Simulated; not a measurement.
# Bands of SnSb

```
Sn Sb
1.0
     2.15341    1.24327    3.57375
    -2.15341    1.24327    3.57375
     0.00000   -2.48655    3.57375
Sn Sb
1 1
Direct
  0.00000 0.00000 0.00000
  0.50000 0.50000 0.50000
```

Atoms are numbered in the order listed.

The cell comes from COD entry 9013158, which wasn't checked; take it as a given geometry. It is an old determination, and later ones may differ.

These are results of an electronic-structure code, DFT, PBE, all-electron LAPW, Dirac equation with spin-orbit coupling, not measurements.

Settings: a Γ-centred 10×10×10 k mesh, Fermi–Dirac smearing of 0.03 eV, basis error target 1 meV/atom, no spin polarisation.

Points in fractions of the reciprocal vectors of this cell: Γ (0, 0, 0), T (0.5, 0.5, 0.5), H2 (0.753, 0.247, 0.5), H0 (0.5, -0.247, 0.247), L (0.5, 0, 0), S0 (0.374, -0.374, 0), S2 (0.626, 0, 0.374), F (0.5, 0, 0.5). The path joins them by straight lines in the order Γ–T–H2–H0–L–Γ–S0–S2–F; legs that retrace an earlier one aren't tabulated. Energies are in eV from the Fermi level.

**Question.** Metal or insulator at this level of theory?

**Answer.** No gap opens: metallic or semimetallic.

**Question.** Tabulate bands 43 to 49, counted from the lowest band of the run, along the path.

**Answer.** 
```csv
k (1/Å),point,band 43,band 44,band 45,band 46,band 47,band 48,band 49
0.00,Γ,-0.58,-0.58,-0.45,-0.45,4.04,4.04,4.85
0.18,,-0.44,-0.44,-0.09,-0.09,3.61,3.61,4.28
0.35,,-0.38,-0.38,0.61,0.61,2.73,2.73,3.26
0.53,,-0.25,-0.25,1.00,1.00,1.84,1.84,2.30
0.70,,-0.02,-0.02,1.08,1.08,1.30,1.30,1.54
0.88,T,0.14,0.14,0.78,0.78,1.20,1.20,1.46
1.03,,-0.74,-0.74,0.68,0.68,1.19,1.19,2.42
1.17,,-1.97,-1.97,0.72,0.72,1.35,1.35,4.04
1.32,,-3.08,-3.08,0.85,0.85,1.56,1.56,5.58
1.47,,-3.91,-3.91,0.98,0.98,1.74,1.74,5.80
1.62,H2,-4.22,-4.22,1.00,1.00,1.77,1.77,5.68
1.76,,-3.67,-3.67,0.02,0.02,2.70,2.70,4.99
1.90,,-2.71,-2.71,-1.25,-1.25,3.97,3.97,4.65
2.04,,-2.71,-2.71,-1.25,-1.25,3.97,3.97,4.65
2.19,,-3.67,-3.67,0.02,0.02,2.70,2.70,4.99
2.33,H0,-4.22,-4.22,1.00,1.00,1.77,1.77,5.68
2.47,,-3.90,-3.90,0.89,0.89,1.63,1.63,5.90
2.62,,-3.08,-3.08,0.71,0.71,1.38,1.38,5.44
2.76,,-1.99,-1.99,0.54,0.54,1.14,1.14,3.89
2.91,,-0.80,-0.80,0.52,0.52,0.98,0.98,2.29
3.05,L,0.04,0.04,0.66,0.66,1.08,1.08,1.33
3.23,,-0.12,-0.12,0.96,0.96,1.17,1.17,1.44
3.41,,-0.34,-0.34,0.90,0.90,1.76,1.76,2.22
3.59,,-0.47,-0.47,0.58,0.58,2.68,2.68,3.21
3.77,,-0.52,-0.52,-0.03,-0.03,3.59,3.59,4.27
3.94,Γ,-0.58,-0.58,-0.45,-0.45,4.04,4.04,4.85
4.16,,-0.54,-0.54,0.27,0.27,3.23,3.23,3.76
4.38,,-0.08,-0.08,1.36,1.36,1.68,1.68,2.11
4.60,,-0.32,-0.32,0.56,0.56,1.45,1.45,2.52
4.82,,-1.47,-1.47,-0.63,-0.63,2.74,2.74,3.77
5.03,S0,-2.38,-2.38,-1.62,-1.62,4.36,4.36,4.59
5.16,,-2.86,-2.86,-0.76,-0.76,3.33,3.33,5.02
5.28,,-3.52,-3.52,0.44,0.44,2.00,2.00,5.66
5.41,,-3.52,-3.52,0.44,0.44,2.00,2.00,5.66
5.53,,-2.86,-2.86,-0.76,-0.76,3.33,3.33,5.02
5.65,S2,-2.38,-2.38,-1.62,-1.62,4.36,4.36,4.59
5.73,,-2.61,-2.61,-1.92,-1.92,3.91,3.91,5.00
5.80,,-2.79,-2.79,-2.20,-2.20,3.35,3.35,5.55
5.88,,-2.94,-2.94,-2.44,-2.44,2.93,2.93,6.03
5.95,,-3.05,-3.05,-2.61,-2.61,2.66,2.66,6.36
6.02,F,-3.10,-3.10,-2.67,-2.67,2.57,2.57,6.48
```

Timing: the run behind this (2 atoms in its input) needed 2.7 min on one thread (processor not recorded). The program was a development build.
